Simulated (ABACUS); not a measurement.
# SiC (Moissanite 3C) (F-43m) in ABACUS: further runs

Aim: see how the results for SiC (Moissanite 3C) move with the level of theory and the settings. Levels: revTPSS, PBE. Tasks: band structure, equation of state.

All numbers are computed with ABACUS 3.10.1; they aren't measurements. Logs are shortened: lines on timing, memory, paths and dates and some standing lists are left out, and cuts for length are marked.

**The experiment to reproduce.**

From “Insight into the structural, elastic and electronic properties of a new orthorhombic 6O-SiC polytype”, 2020, pmc:7200658, for a bulk crystal of SiC: band gap 2.4 eV (indirect).

How close the calculation comes is told below.

**1. The crystal as given**

The structure is cubic, space group F-43m (No. 216). Conventional cell: a = 4.358 Å, b = 4.358 Å, c = 4.358 Å, α = 90.00°, β = 90.00°, γ = 90.00°. Si (site symmetry -43m) has 4 C at 1.89 Å as nearest neighbours. C (site symmetry -43m) is surrounded by 4 Si at 1.89 Å.

**2. Band structure, revTPSS**

Input file INPUT:

```
INPUT_PARAMETERS
suffix              SiC
calculation         nscf
basis_type          pw
pseudo_dir          ./
symmetry            -1
dft_functional      MGGA_X_REVTPSS+MGGA_C_REVTPSS
ecutwfc             95.0
pseudo_rcut         10
nspin               1
nbands              14
ks_solver           dav
smearing_method     fd
smearing_sigma      0.00367493
scf_thr             1e-08
scf_nmax            100
mixing_type         broyden
mixing_beta         0.7
mixing_tau          1
init_chg            file
pw_diag_thr         1e-07
out_band            1
kpar                4
```

Input file STRU:

```
ATOMIC_SPECIES
Si 28.0850 Si_ONCV_PBE-1.2.upf
C 12.0110 C_ONCV_PBE-1.2.upf

LATTICE_CONSTANT
1.8897261246

LATTICE_VECTORS
-2.1790000000 0.0000000000 2.1790000000
0.0000000000 2.1790000000 2.1790000000
-2.1790000000 2.1790000000 0.0000000000

ATOMIC_POSITIONS
Direct

Si
0.0
1
0.0000000000 0.0000000000 0.0000000000 1 1 1

C
0.0
1
0.2500000000 0.2500000000 0.2500000000 1 1 1
```

Input file KPT:

```
K_POINTS
12
Line
0.00000000 0.00000000 0.00000000 10 // G
0.50000000 0.00000000 0.50000000 10 // X
0.50000000 0.25000000 0.75000000 10 // W
0.37500000 0.37500000 0.75000000 10 // K
0.00000000 0.00000000 0.00000000 10 // G
0.50000000 0.50000000 0.50000000 10 // L
0.62500000 0.25000000 0.62500000 10 // U
0.50000000 0.25000000 0.75000000 10 // W
0.50000000 0.50000000 0.50000000 10 // L
0.37500000 0.37500000 0.75000000 1 // K
0.62500000 0.25000000 0.62500000 10 // U
0.50000000 0.00000000 0.50000000 1 // X
```

Potentials or basis: SG15 ONCV 1.2 PBE, plane waves.

Launch:

```
> OMP_NUM_THREADS=1 mpirun -np 4 abacus > log
```

running log:

```text
ABACUS v3.10.1

               Atomic-orbital Based Ab-initio Computation at UStc

 ------------------------------------------------------------------------------------

 READING GENERAL INFORMATION
                           global_out_dir = OUT.SiC/
                           global_in_card = INPUT
                               pseudo_dir = ./
                              orbital_dir =
                                    DSIZE = 4
                                    GSIZE = 1

 READING UNITCELL INFORMATION
                                    ntype = 2
                  lattice constant (Bohr) = 1.88973
              lattice constant (Angstrom) = 1

 READING ATOM TYPE 1
                               atom label = Si
                      L=0, number of zeta = 1
                      L=1, number of zeta = 1
                      L=2, number of zeta = 1
             number of atom for this type = 1

 READING ATOM TYPE 2
                               atom label = C
                      L=0, number of zeta = 1
                      L=1, number of zeta = 1
                      L=2, number of zeta = 1
             number of atom for this type = 1

                        TOTAL ATOM NUMBER = 2
DIRECT COORDINATES
    atom                   x                   y                   z     mag                  vx                  vy                  vz
taud_Si1            0.0000000000        0.0000000000        0.0000000000  0.0000        0.0000000000        0.0000000000        0.0000000000
taud_C1            0.2500000000        0.2500000000        0.2500000000  0.0000        0.0000000000        0.0000000000        0.0000000000

                          Volume (Bohr^3) = 139.636
                             Volume (A^3) = 20.6919

 Lattice vectors: (Cartesian coordinate: in unit of a_0)
               -2.179                  +0              +2.179
                   +0              +2.179              +2.179
               -2.179              +2.179                  +0
 Reciprocal vectors: (Cartesian coordinate: in unit of 2 pi/a_0)
            -0.229463           -0.229463           +0.229463
            +0.229463           +0.229463           +0.229463
            -0.229463           +0.229463           -0.229463
 The esolver type has been set to : ksdft_pw

                PAO radial cut off (Bohr) = 10

 Read in pseudopotential file is Si_ONCV_PBE-1.2.upf
                     pseudopotential type = NC
          exchange-correlation functional = PBE
                 nonlocal core correction = 0
                        valence electrons = 4
                                     lmax = 1
                           number of zeta = 0
                     number of projectors = 4
                           L of projector = 0
                           L of projector = 0
                           L of projector = 1
                           L of projector = 1
 XC functional updated to : MGGA_X_REVTPSS+MGGA_C_REVTPSS
          exchange-correlation functional = MGGA_X_REVTPSS+MGGA_C_REVTPSS
                PAO radial cut off (Bohr) = 10

 Read in pseudopotential file is C_ONCV_PBE-1.2.upf
                     pseudopotential type = NC
          exchange-correlation functional = PBE
                 nonlocal core correction = 0
                        valence electrons = 4
                                     lmax = 1
                           number of zeta = 0
                     number of projectors = 4
                           L of projector = 0
                           L of projector = 0
                           L of projector = 1
                           L of projector = 1
 XC functional updated to : MGGA_X_REVTPSS+MGGA_C_REVTPSS
          exchange-correlation functional = MGGA_X_REVTPSS+MGGA_C_REVTPSS
     initial pseudo atomic orbital number = 0

 SETUP THE ELECTRONS NUMBER
            electron number of element Si = 4
      total electron number of element Si = 4
             electron number of element C = 4
       total electron number of element C = 4
            AUTOSET number of electrons:  = 8
                           occupied bands = 4
                                   NBANDS = 14
                                   NLOCAL = 18

 SETUP THE PLANE WAVE BASIS
 energy cutoff for charge/potential (unit:Ry) = 380
            fft grid for charge/potential = [ 40, 40, 40 ]
                        fft grid division = [ 1, 1, 1 ]
        big fft grid for charge/potential = [ 40, 40, 40 ]
                                     nbxx = 64000
                                     nrxx = 64000

 SETUP PLANE WAVES FOR CHARGE/POTENTIAL
                    number of plane waves = 17477
                         number of sticks = 889

 PARALLEL PW FOR CHARGE/POTENTIAL
     PROC   COLUMNS(POT)             PW
        1            889          17477
 --------------- sum -------------------
        1            889          17477
                            number of |g| = 220
                                  max |g| = 34.3299
                                  min |g| = 0

----------- Double Check Mixing Parameters Begin ------------
mixing_type: broyden
mixing_beta: 0.7
mixing_gg0: 1
mixing_gg0_min: 0.1
mixing_ndim: 8
----------- Double Check Mixing Parameters End ------------

 SETUP K-POINTS
                                    nspin = 1
                                   nkstot = 102
K-POINTS DIRECT COORDINATES
 KPOINTS    DIRECT_X    DIRECT_Y    DIRECT_Z  WEIGHT
       1  0.00000000  0.00000000  0.00000000  1.0000
       2  0.05000000  0.00000000  0.05000000  1.0000
       3  0.10000000  0.00000000  0.10000000  1.0000
       4  0.15000000  0.00000000  0.15000000  1.0000
       5  0.20000000  0.00000000  0.20000000  1.0000
       6  0.25000000  0.00000000  0.25000000  1.0000
[... 22 lines left out ...]
      29  0.40000000  0.35000000  0.75000000  1.0000
      30  0.38750000  0.36250000  0.75000000  1.0000
[... 72 further k points ...]

           k-point number in this process = 26
       minimum distributed K point number = 25

[... K-POINTS CARTESIAN COORDINATES: 26 rows ...]

[... K-POINTS DIRECT COORDINATES: 26 rows ...]

 SETUP PLANE WAVES FOR WAVE FUNCTIONS
     energy cutoff for wavefunc (unit:Ry) = 95
              fft grid for wave functions = [ 40, 40, 40 ]
                    number of plane waves = 2741
                         number of sticks = 253

 PARALLEL PW FOR WAVE FUNCTIONS
     PROC   COLUMNS(POT)             PW
        1            253           2741
 --------------- sum -------------------
        1            253           2741

 SETUP NONLOCAL PSEUDOPOTENTIALS IN PLANE WAVE BASIS
 Si non-local projectors:
 projector 1 L=0
 projector 2 L=0
 projector 3 L=1
 projector 4 L=1
 C non-local projectors:
 projector 1 L=0
 projector 2 L=0
 projector 3 L=1
 projector 4 L=1
      TOTAL NUMBER OF NONLOCAL PROJECTORS = 16

 Init Non-Local PseudoPotential table :
 Init Non-Local-Pseudopotential done.

                                     npwx = 2200

 -------------------------------------------
 NONSELF-CONSISTENT
 -------------------------------------------
                                 init_chg = file
 try to read charge from file
 Read in the charge density: OUT.SiC//SiC-CHARGE-DENSITY.restart
 try to read kinetic energy density from file
 Read in the kinetic energy density: OUT.SiC//SiC-TAU-DENSITY.restart

 PW ALGORITHM --------------- ION=   1  ELEC=   1--------------------------------
 k(1/102) Iter steps (avg)=13 threshold=1e-07
 k(2/102) Iter steps (avg)=13 threshold=1e-07
 k(3/102) Iter steps (avg)=12 threshold=1e-07
 k(4/102) Iter steps (avg)=12 threshold=1e-07
 k(5/102) Iter steps (avg)=12 threshold=1e-07
 k(6/102) Iter steps (avg)=13 threshold=1e-07
 k(7/102) Iter steps (avg)=15 threshold=1e-07
 k(8/102) Iter steps (avg)=18 threshold=1e-07
 k(9/102) Iter steps (avg)=23 threshold=1e-07
 k(10/102) Iter steps (avg)=18 threshold=1e-07
[... 6 lines left out ...]
 k(17/102) Iter steps (avg)=20 threshold=1e-07
 k(18/102) Iter steps (avg)=21 threshold=1e-07
 k(19/102) Iter steps (avg)=22 threshold=1e-07
 k(20/102) Iter steps (avg)=24 threshold=1e-07
 k(21/102) Iter steps (avg)=22 threshold=1e-07
 k(22/102) Iter steps (avg)=21 threshold=1e-07
 k(23/102) Iter steps (avg)=23 threshold=1e-07
 k(24/102) Iter steps (avg)=20 threshold=1e-07
 k(25/102) Iter steps (avg)=20 threshold=1e-07
 k(26/102) Iter steps (avg)=19 threshold=1e-07
[... levels at 26 k points of this process ...]

 Density error is 0.00000000000
                          Error Threshold = 1.00000000000e-07
----------------------------------------------------------
     Energy           Rydberg                 eV
----------------------------------------------------------
 E_KohnSham     -19.3131795468       -262.7692883330
 E_KS(sigma->0) -19.3131795398       -262.7692882376
 E_Harris       -19.3131795468       -262.7692883330
 E_band         2.0369131056         27.7136245675
 E_one_elec     5.3336022603         72.5673816055
 E_Hartree      2.3399486037         31.8366340371
 E_xc           -6.0555086272        -82.3894216178
 E_Ewald        -20.9312217695       -284.7838821670
 E_entropy(-TS) -0.0000000140        -0.0000001908
 E_descf        0.0000000000         0.0000000000
 E_exx          0.0000000000         0.0000000000
 E_Fermi        0.7478132711         10.1745215272
----------------------------------------------------------

 charge density convergence is achieved
 final etot is -262.76928833 eV
 EFERMI = 10.174521527 eV

 STATE ENERGY(eV) AND OCCUPATIONS    NSPIN == 1
 1/26 kpoint (Cartesian) = 0.0000 0.0000 0.0000 (2133 pws)
       1       -6.17272      0.0196078
       2        9.46824      0.0196078
       3        9.46824      0.0196078
       4        9.46824      0.0196078
       5        15.8886    4.57241e-52
       6        17.2037    1.72713e-63
       7        17.2037    1.72713e-63
       8        17.2037    1.72713e-63
       9        24.4868        0.00000
      10        24.4868        0.00000
      11        25.8433        0.00000
      12        26.9312        0.00000
      13        26.9312        0.00000
      14        26.9312        0.00000

 2/26 kpoint (Cartesian) = -0.022946 0.0000 0.0000 (2149 pws)
       1       -6.10643      0.0196078
       2        9.26015      0.0196078
       3        9.34257      0.0196078
       4        9.34257      0.0196078
       5        16.0597    1.49331e-53
       6        17.0316    5.39793e-62
       7        17.3890    4.25006e-65
       8        17.3890    4.25006e-65
       9        23.4823        0.00000
      10        24.5617        0.00000
      11        26.0891        0.00000
      12        27.0650        0.00000
      13        27.0650        0.00000
      14        27.7829        0.00000

 3/26 kpoint (Cartesian) = -0.045893 0.0000 0.0000 (2153 pws)
       1       -5.90822      0.0196078
       2        8.70909      0.0196078
       3        9.00595      0.0196078
       4        9.00595      0.0196078
       5        16.1648    1.82782e-54
       6        16.8606    1.65296e-60
       7        17.9010    1.51846e-69
       8        17.9010    1.51846e-69
       9        21.8887        0.00000
      10        24.7860        0.00000
      11        26.8985        0.00000
      12        27.4661        0.00000
      13        27.4661        0.00000
      14        28.8630        0.00000

 4/26 kpoint (Cartesian) = -0.068839 0.0000 0.0000 (2169 pws)
       1       -5.58009      0.0196078
       2        7.94665      0.0196078
       3        8.54544      0.0196078
       4        8.54544      0.0196078
       5        15.5209    7.14852e-49
       6        17.1067    1.20339e-62
       7        18.6437    5.36647e-76
       8        18.6437    5.36647e-76
       9        20.7034        0.00000
      10        25.1583        0.00000
      11        28.0971        0.00000
      12        28.1325        0.00000
      13        28.1325        0.00000
      14        29.6997        0.00000

 5/26 kpoint (Cartesian) = -0.091785 0.0000 0.0000 (2181 pws)
       1       -5.12579      0.0196078
       2        7.06380      0.0196078
       3        8.04331      0.0196078
       4        8.04331      0.0196078
       5        14.6334    3.65608e-41
       6        16.7910    6.64797e-60
       7        19.5231    1.23423e-83
       8        19.5231    1.23423e-83
       9        20.5572        0.00000
      10        25.6755        0.00000
      11        29.0528        0.00000
      12        29.0528        0.00000
      13        29.5448        0.00000
      14        30.4422        0.00000

 6/26 kpoint (Cartesian) = -0.11473 0.0000 0.0000 (2181 pws)
       1       -4.55153      0.0196078
       2        6.10339      0.0196078
       3        7.55810      0.0196078
       4        7.55810      0.0196078
       5        13.6673    9.01397e-33
       6        16.0125    3.83813e-53
       7        20.4677        0.00000
       8        20.4677        0.00000
       9        21.2432        0.00000
      10        26.3323        0.00000
      11        30.1909        0.00000
      12        30.1909        0.00000
      13        31.0142        0.00000
      14        31.3116        0.00000

[... levels at 20 further k points ...]

 --------------------------------------------
 !FINAL_ETOT_IS -262.7692883330339 eV
 --------------------------------------------

 Output bands in file: OUT.SiC/BANDS_1.dat
```

Wall time 9.8 s (4 MPI ranks of AMD EPYC 9R45 (Zen 5), shared host); peak memory 0.36 GiB.

Results:

| Quantity | Value |
| --- | --- |
| Band gap along the path | 1.35 eV, indirect (least direct gap 4.52 eV) |

Levels at the corners of the path, in eV from the Fermi level:
| point | band 1 | band 2 | band 3 | band 4 | band 5 | band 6 | band 7 | band 8 | band 9 |
| --- | --- | --- | --- | --- | --- | --- | --- | --- | --- |
| Γ | -16.32 | -0.68 | -0.68 | -0.68 | 5.74 | 7.06 | 7.06 | 7.06 | 14.34 |
| X | -11.26 | -8.49 | -3.84 | -3.84 | 0.68 | 3.80 | 13.81 | 13.81 | 14.44 |
| W | -11.03 | -7.68 | -5.71 | -5.38 | 4.53 | 9.16 | 9.17 | 9.22 | 14.04 |
| K | -11.26 | -7.95 | -6.26 | -3.25 | 2.48 | 7.27 | 11.58 | 12.13 | 12.75 |
| Γ | -16.32 | -0.68 | -0.68 | -0.68 | 5.74 | 7.06 | 7.06 | 7.06 | 14.34 |
| L | -12.71 | -9.28 | -1.71 | -1.71 | 5.00 | 6.89 | 6.89 | 9.36 | 15.60 |
| U | -11.26 | -7.95 | -6.26 | -3.25 | 2.48 | 7.27 | 11.58 | 12.13 | 12.75 |
| W | -11.03 | -7.68 | -5.71 | -5.38 | 4.53 | 9.16 | 9.17 | 9.22 | 14.04 |
| L | -12.71 | -9.28 | -1.71 | -1.71 | 5.00 | 6.89 | 6.89 | 9.36 | 15.60 |
| K | -11.26 | -7.95 | -6.26 | -3.25 | 2.48 | 7.27 | 11.58 | 12.13 | 12.75 |
| U | -11.26 | -7.95 | -6.26 | -3.25 | 2.48 | 7.27 | 11.58 | 12.13 | 12.75 |
| X | -11.26 | -8.49 | -3.84 | -3.84 | 0.68 | 3.80 | 13.81 | 13.81 | 14.44 |

Caveat: the density is read from an earlier self-consistent run, whose mesh may be coarse; the potentials were made for another functional, which shifts forces and pressure.

**3. Equation of state, revTPSS, 9.73 Å³/atom (volume scaled by 0.94)**

Input file run_abacus.py:

```python
"""ABACUS run from a structure file: ASE reads it, the script writes STRU, KPT and INPUT."""
import re
import subprocess
from ase.io import read
from ase.units import Bohr

atoms = read("POSCAR")
atoms = atoms[(-atoms.numbers).argsort(kind="stable")]  # ABACUS lists atoms element by element
pseudo = {'Si': 'Si_ONCV_PBE-1.2.upf', 'C': 'C_ONCV_PBE-1.2.upf'}
orbital = {}
magmoms = None
kmesh = [6, 6, 6]
params = {
    'suffix': 'SiC',
    'calculation': 'scf',
    'basis_type': 'pw',
    'pseudo_dir': './',
    'symmetry': 1,
    'dft_functional': 'MGGA_X_REVTPSS+MGGA_C_REVTPSS',
    'ecutwfc': 95,
    'pseudo_rcut': 10,
    'nspin': 1,
    'nbands': 8,
    'ks_solver': 'dav',
    'smearing_method': 'fd',
    'smearing_sigma': 0.00367493,
    'scf_thr': 1e-08,
    'scf_nmax': 100,
    'mixing_type': 'broyden',
    'mixing_beta': 0.7,
    'cal_force': 1,
    'cal_stress': 1,
    'mixing_tau': 1,
    'kpar': 4,
}

symbols = atoms.get_chemical_symbols()
elements = list(dict.fromkeys(symbols))
lines = ["ATOMIC_SPECIES"] + [f"{e} {atoms.get_masses()[symbols.index(e)]:.4f} {pseudo[e]}" for e in elements]
if orbital:
    lines += ["", "NUMERICAL_ORBITAL"] + [orbital[e] for e in elements]
lines += ["", "LATTICE_CONSTANT", f"{1 / Bohr:.10f}", "", "LATTICE_VECTORS"]
lines += [" ".join(f"{x:.10f}" for x in v) for v in atoms.cell]
lines += ["", "ATOMIC_POSITIONS", "Direct"]
for e in elements:
    lines += ["", e, "0.0", str(symbols.count(e))]
    for i, p in enumerate(atoms.get_scaled_positions(wrap=False)):
        if symbols[i] == e:
            mag = "" if magmoms is None else " mag " + " ".join(str(x) for x in (magmoms[i] if isinstance(magmoms[i], list) else [magmoms[i]]))
            lines.append(" ".join(f"{x:.10f}" for x in p) + " 1 1 1" + mag)
open("STRU", "w").write("\n".join(lines) + "\n")
open("KPT", "w").write("K_POINTS\n0\nGamma\n%d %d %d 0 0 0\n" % tuple(kmesh))
open("INPUT", "w").write("INPUT_PARAMETERS\n" + "".join(f"{k:<20s}{v}\n" for k, v in params.items()))

done = subprocess.run(['mpirun', '-np', '4', 'abacus'])
if done.returncode:
    raise SystemExit(done.returncode)
log = open("OUT.SiC/running_scf.log").read()
print("final energy (eV):", re.findall(r"FINAL_ETOT_IS (\S+)", log))
```

Input file POSCAR:

```
SiC
1.0
    0.0000000000      2.1345181309      2.1345181309
    2.1345181309      0.0000000000      2.1345181309
    2.1345181309      2.1345181309      0.0000000000
Si C
1 1
Direct
    0.0000000000      0.0000000000      0.0000000000
    0.7500000000      0.7500000000      0.7500000000
```

Potentials or basis: SG15 ONCV 1.2 PBE, plane waves.

Launch:

```
> OMP_NUM_THREADS=1 python run_abacus.py > log
```

Wall time 2.7 s (4 MPI ranks of AMD EPYC 9R45 (Zen 5), shared host); peak memory 0.36 GiB.

It converged, with:

* Free energy: -262.2285 eV
* Pressure: 17.5 GPa
* Band gap on the k mesh: 1.30 eV, indirect (least direct gap 4.58 eV)

Caveat: the k mesh is coarse (spacing up to 0.42 Å⁻¹), so the values aren't converged; the potentials were made for another functional, which shifts forces and pressure.

**4. Equation of state, revTPSS, 10.14 Å³/atom (volume scaled by 0.98)**

run_abacus.py is that of step 3.

Input file POSCAR:

```
SiC
1.0
    0.0000000000      2.1643753983      2.1643753983
    2.1643753983      0.0000000000      2.1643753983
    2.1643753983      2.1643753983      0.0000000000
Si C
1 1
Direct
    0.0000000000      0.0000000000      0.0000000000
    0.7500000000      0.7500000000      0.7500000000
```

Launch:

```
> OMP_NUM_THREADS=1 python run_abacus.py > log
```

Wall time 2.7 s (4 MPI ranks of AMD EPYC 9R45 (Zen 5), shared host); peak memory 0.36 GiB.

The run converged. Its results:

- Free energy: -262.2896 eV
- Pressure: 6.5 GPa
- Band gap on the k mesh: 1.34 eV, indirect (least direct gap 4.54 eV)

Caveat: the potentials were made for another functional, which shifts forces and pressure.

(Part 1 of 2 ends here.)
